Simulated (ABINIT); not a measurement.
Input of an ABINIT 10.8.3 (patched build) run:

run.abi

```
# Pseudopotentials
pp_dirpath "./"
pseudos "Te.upf, Pd.upf"

# Structure
acell 3*1.0 Angstrom
rprim
     4.0365000000     0.0000000000     0.0000000000
    -2.0182500000     3.4957115424     0.0000000000
     0.0000000000     0.0000000000     5.1262000000
ntypat 2
znucl 52 46
natom 3
typat 1 1 2
xcart
     3.8139397514     2.2019791417     7.2653355450
    -0.0000000004     4.4039582841     2.4217785150
     0.0000000000     0.0000000000     0.0000000000

# Plane-wave basis
ecut 41.0

# k points
kptopt 1
ngkpt 8 8 5
nshiftk 1
shiftk 0.0 0.0 0.0

# Exchange and correlation
ixc 11

# Bands and occupations
nband 30
occopt 3
tsmear 0.05 eV

# SCF cycle
nstep 100
tolvrs 1.0e-10

# Output
iomode 3
prtwf 0
prteig 0
prtebands 0
enunit 1
prtden 1
prtvha 1
prtvclmb 1
prtpot 1
prtelf 1
```

Potentials or basis: PseudoDojo NC SR PBE v0.4.1 standard.

The run is started by

```bash
$ abinit run.abi > log 2>&1
```

(1) Estimate the pressure.

(2) Predict the largest force.

(3) Estimate the band gap on the k mesh.

## Answers

(1) 7.3 GPa.

(2) 1.004 eV/Å.

(3) none (metal or under the smearing width).

Caveat: the cell's inner coordinates are idealised or old, which leaves forces on the atoms.

Run time: the PBE single point behind this (3 atoms in its input) took 4.9 min of wall time on one thread of Arm Neoverse V2. The host was shared with other jobs, which can slow a run.
